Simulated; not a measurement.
LaCr2Si2C under changes of volume

One of the cells (14.978 Å³/atom); the others are scaled copies at fixed shape and fractional positions:

```
La Cr Si C
1.0
     4.02073    0.00000    0.00000
     0.00000    4.02073    0.00000
     0.00000    0.00000    5.55902
La Cr Si C
1 2 2 1
Cartesian
  0.0000 0.0000 0.0000
  2.0104 0.0000 2.7795
  0.0000 2.0104 2.7795
  2.0104 2.0104 1.2491
  2.0104 2.0104 4.3099
  0.0000 0.0000 2.7795
```

The cell comes from a database or a generator and needn't be the stable form of this composition.

```yaml
Program: an electronic-structure code
Functional: PBE
Potentials_or_basis: built-in PAW
Cutoff: "420 eV (not typed: the program's choice for these potentials)"
k_mesh: 7 × 7 × 5
Occupations: fermi-dirac, width 0.05 eV
Spin: collinear spin, ferromagnetic start
Starting_moments: "[0.0, 3.0, 3.0, 0.0, 0.0, 0.0] μB"
```

| volume (Å³/atom) | energy over the lowest point (meV/atom) | pressure (GPa) | moment (μB per cell) | largest force (eV/Å) |
| --- | --- | --- | --- | --- |
| 14.079 | 11.45 | 6.2 | 0.98 | 0.722 |
| 14.379 | 2.94 | 3.1 | 1.45 | 0.682 |
| 14.679 | 0.00 | 0.2 | 1.79 | 0.644 |
| 14.978 | 2.00 | -2.5 | 2.04 | 0.605 |
| 15.278 | ? | ? | ? | ? |
| 15.577 | 20.42 | -7.2 | 2.37 | 0.535 |
| 15.877 | 35.88 | -9.2 | 2.54 | 0.481 |

**Question.** What does the run at 15.278 Å³/atom give?

**Answer.** Energy over the lowest point 8.93 meV/atom; pressure -5.0 GPa; moment 2.20 μB per cell; largest force 0.576 eV/Å.

Worked out: A Birch-Murnaghan fit of order 3 (a polynomial in V^(-2/3)) to the other rows has its minimum at 14.70 Å³/atom with B0 = V·E''(V) = 134 GPa (rough, since the energies scatter) at fixed shape and positions, which overstates the stiffness. It gives 9.01 meV/atom at 15.278 Å³/atom, against the run's 8.93, and -dE/dV = -4.9 GPa, against -5.0. A parabola through the other rows of the moment, of slope 0.617 μB per Å³/atom there, gives 2.27 μB, against the run's 2.20.

Energies are extrapolated to zero smearing.

Time and hardware: 7 timed runs behind this (PBE single point; inputs of 6 atoms) took 16 to 19 s of wall time each (median 17 s), on 2 threads of Arm Neoverse V1. Launch command: `dft run input.yaml --threads 2 --pin off --max-ram 5120MiB --backend cpu --events-out ev --progress --plain --runs-dir out`. The hosts were shared, so the times are rough. The program was a development build.
